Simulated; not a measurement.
The system is CdTe.

```
Te Cd
1.0
     4.63327    0.00000    0.00000
    -2.31663    4.01253    0.00000
     0.00000    0.00000    7.60243
Te Cd
2 2
Direct
  0.66667 0.33333 0.87464
  0.33333 0.66667 0.37464
  0.66667 0.33333 0.50036
  0.33333 0.66667 0.00036
```

Measurements of this composition are mostly on another form, of space group No. 216.

| Quantity | Value |
| --- | --- |
| Program | unnamed code |
| Task | single point |
| Functional | PBE |
| Potentials or basis | all-electron LAPW, scalar-relativistic |
| Cutoff | 245 eV (chosen from the basis error) |
| Basis error allowed | 0.001 eV/atom |
| k mesh | 7 × 7 × 4 |
| Occupations | fermi-dirac, width 0.05 eV |
| Spin | no spin polarisation |

On this cell: pressure 1.0 GPa; largest force under 0.003 eV/Å; band gap on the k mesh 0.69 eV, direct.

The same run follows on a disturbed copy (atoms moved at random, drawn with an rms of 0.05 Å):

```
Te Cd
1.0
     4.63327    0.00000    0.00000
    -2.31663    4.01253    0.00000
     0.00000    0.00000    7.60243
Te Cd
2 2
Direct
  0.66062 0.33362 0.87128
  0.33317 0.66559 0.37525
  0.67246 0.32369 0.50309
  0.33344 0.67466 0.99884
```

Problem. What changes?

Solution. The energy moves by +3.4 meV/atom; pressure 1.0 GPa; largest force 0.273 eV/Å; band gap on the k mesh 0.66 eV, direct.

Forces on the atoms (eV/Å):
```
Te   0.052  0.123  0.214
Te   0.160 -0.125 -0.096
Cd  -0.162  0.120 -0.184
Cd  -0.050 -0.118  0.066
```

Stress tensor (GPa, compression positive):
```
 0.61  0.12 -0.21
 0.12  1.22  0.01
-0.21  0.01  1.23
```

Caveats: spin-orbit coupling is left out, which moves the levels of the heavy elements.

Of two timed runs behind this (PBE single point; inputs of 4 atoms), the shorter took 85 s of wall time and the longer 5.7 min, on 2 threads of Intel Xeon at 2.5 GHz (Skylake/Cascade Lake). Launch command: `dft run input.yaml --threads 2 --pin off --max-ram 6144MiB --backend cpu --events-out ev --progress --plain --runs-dir out`. The hosts were shared with other jobs. The program was a development build.
